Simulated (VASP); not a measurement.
A run of VASP 6.6.1 is set up as follows.

INCAR

```
SYSTEM = AgO
ALGO = Normal ; EDIFF = 1E-7
ENCUT = 520 ; GGA = PE
ISIF = 2 ; ISMEAR = -1
LASPH = .True. ; LCHARG = .False.
LREAL = .False. ; LWAVE = .False.
NBANDS = 16 ; NELM = 100
PREC = Accurate ; SIGMA = 0.1
```

File KPOINTS:

```
k-points
0
Gamma
  12 12 12
  0 0 0
```

POSCAR

```
AgO
1.0
    0.0000000000      2.4047610000      2.4047610000
    2.4047610000      0.0000000000      2.4047610000
    2.4047610000      2.4047610000      0.0000000000
Ag O
1 1
Direct
    0.0000000000      0.0000000000      0.0000000000
    0.2500000000      0.2500000000      0.2500000000
```

Potentials or basis: VASP PAW PBE potentials, release 64 (Ag, O).

Command:

```bash
$ cat potpaw_PBE.64/Ag/POTCAR potpaw_PBE.64/O/POTCAR > POTCAR
$ mpirun -np 1 vasp_std > vasp.out
```

Question: What does it give for the band gap on the k mesh?

Answer: None (metal or under the smearing width).

Question: What does it give for the pressure?

Answer: 18.7 GPa.

Caveat: so large a pressure means that the cell lies far from this level's equilibrium, or that cutoff or potentials fall short; an odd number of electrons without spin polarisation forces a metal; a magnetic or distorted state may lie lower.

Timing: the PBE single point behind this (2 atoms in its input) took 77 s of wall time on one MPI rank of AMD EPYC 7R43 (Zen 3). The host was shared with other jobs, which can slow a run.
